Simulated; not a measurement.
## SiGe: Ge interstitial

Computed with DFT PBE, scalar-relativistic, plane waves, PAW. Settings: 420 eV cutoff, 2×2×2 k-mesh, shifted by half a step, Gaussian smearing of 0.01 eV, collinear spin in charge +1, +3 alone.

Host crystal, relaxed:

```
Si Ge
1.0
     0.00000    2.79912    2.79912
     2.79912    0.00000    2.79912
     2.79912    2.79912    0.00000
Si Ge
1 1
Cartesian
  0.0000 0.0000 0.0000
  4.1987 4.1987 4.1987
```

Supercell of 32 atoms, rows in host cell vectors: 3 -1 -1; -1 3 -1; -1 -1 3. Atoms relax at the host's cell, keeping the symmetry that the supercell leaves at the site. The cell is small, so energies carry finite-size errors of tenths of an eV. The host's Kohn–Sham gap is 0.61 eV.

Starting moments were lost in some runs.

Defect: Ge interstitial, charge 0.

Command:

```bash
dft run input.yaml --threads 4 --pin off --max-ram 6144MiB --backend cpu --events-out ev --progress --plain --runs-dir out
```

The input:

```yaml
crystal:
  lattice:
    - [-5.5982401777, 5.5982401777, 5.5982401777]
    - [5.5982401777, -5.5982401777, 5.5982401777]
    - [5.5982401777, 5.5982401777, -5.5982401777]
  atoms:
    - { symbol: Si, position: [0.5, 0.0, 0.5] }
    - { symbol: Si, position: [0.5, 0.25, 0.25] }
    - { symbol: Si, position: [0.5, 0.5, 0.0] }
    - { symbol: Si, position: [0.75, 0.75, 0.5] }
    - { symbol: Si, position: [0.5, 0.75, 0.75] }
    - { symbol: Si, position: [0.75, 0.0, 0.25] }
    - { symbol: Si, position: [0.75, 0.25, 0.0] }
    - { symbol: Si, position: [0.0, 0.5, 0.5] }
    - { symbol: Si, position: [0.75, 0.5, 0.75] }
    - { symbol: Si, position: [0.0, 0.75, 0.25] }
    - { symbol: Si, position: [0.0, 0.0, 0.0] }
    - { symbol: Si, position: [0.25, 0.25, 0.5] }
    - { symbol: Si, position: [0.0, 0.25, 0.75] }
    - { symbol: Si, position: [0.25, 0.5, 0.25] }
    - { symbol: Si, position: [0.25, 0.75, 0.0] }
    - { symbol: Si, position: [0.25, 0.0, 0.75] }
    - { symbol: Ge, position: [0.75, 1.0, 0.5] }
    - { symbol: Ge, position: [0.75, 0.25, 0.25] }
    - { symbol: Ge, position: [0.75, 0.5, 1.0] }
    - { symbol: Ge, position: [1.0, 0.75, 0.5] }
    - { symbol: Ge, position: [0.75, 0.75, 0.75] }
    - { symbol: Ge, position: [1.0, 1.0, 0.25] }
    - { symbol: Ge, position: [1.0, 0.25, 1.0] }
    - { symbol: Ge, position: [0.25, 0.5, 0.5] }
    - { symbol: Ge, position: [0.0, 0.5, 0.75] }
    - { symbol: Ge, position: [0.25, 0.75, 0.25] }
    - { symbol: Ge, position: [0.25, 1.0, 1.0] }
    - { symbol: Ge, position: [0.5, 0.25, 0.5] }
    - { symbol: Ge, position: [0.25, 0.25, 0.75] }
    - { symbol: Ge, position: [0.5, 0.5, 0.25] }
    - { symbol: Ge, position: [0.5, 0.75, 1.0] }
    - { symbol: Ge, position: [0.5, 0.0, 0.75] }
    - { symbol: Ge, position: [0.25, 0.25, 0.25] }
  host:
    lattice:
      - [0.0, 2.7991200889, 2.7991200889]
      - [2.7991200889, 0.0, 2.7991200889]
      - [2.7991200889, 2.7991200889, 0.0]
    atoms:
      - { symbol: Si, position: [0.0, 0.0, 0.0] }
      - { symbol: Ge, position: [0.75, 0.75, 0.75] }
basis:
  ecutwfc: 420
  xc_grid: 2
kpoints:
  mp_grid: { grid: [2, 2, 2], shift: [0.5, 0.5, 0.5] }
hamiltonian:
  xc: pbe
scf:
  occupations: { method: gaussian, width: 0.01 }
output:
  forces: true
  stress: false
  eigenvalues: true
  charged_corrections:
    defect_position: [0.25, 0.25, 0.25]
    epsilon: [[15.1563, 0.0, 0.0], [0.0, 15.1563, 0.0], [0.0, 0.0, 15.1563]]
relax:
  adjacent_minimum: "off"
  f_tol: 0.025
  max_steps: 45
```

From the output:

```
Warning: RAYON_NUM_THREADS=4 ignored (pool sized by the plan → 4); use --threads N
Crystal: 33 atoms, lattice volume = 701.802 Å³
Basis set: ecut = 420 eV, 13811 PW (Γ), exchange–correlation on 144×144×144 points (8 copies of the dense FFT grid, shifted against one another)
Bands: 184, of which v1, the nominal top of the filled ones, is band 151 counted from 1 (150 counted from 0)
Symmetry: 24 space group operations
Space group: I-43m (ITA 217), of the structure as read, at distance tolerance 8.9e-5 Å
k-points: 2 of 8 (time reversal used)
relax step   1: F+E_penalty+E_count = -83182.57153108 eV  Δ(F+E_penalty+E_count) = +0.000e0 eV  max|allowed force component| = 8.800e-1 eV/Å  Δτ_max = 0.0000 Å
relax step   2: F+E_penalty+E_count = -83183.00623711 eV  Δ(F+E_penalty+E_count) = -4.347e-1 eV  max|allowed force component| = 1.776e-1 eV/Å  Δτ_max = 0.0702 Å
relax step   3: F+E_penalty+E_count = -83183.02776418 eV  Δ(F+E_penalty+E_count) = -2.153e-2 eV  max|allowed force component| = 5.927e-3 eV/Å  Δτ_max = 0.0234 Å
relax step   4: F+E_penalty+E_count = -83183.02776451 eV  Δ(F+E_penalty+E_count) = -3.360e-7 eV  max|allowed force component| = 5.930e-3 eV/Å  Δτ_max = 0.0000 Å
SCF converged after 4 iterations
Free energy (F): -83183.027765 eV
E sigma→0 (E₀):  -83183.025836 eV
Fermi energy:    8.236656 eV
```

The relaxation gained 0.46 eV in 4 steps. The run took of the order of 80 core-seconds.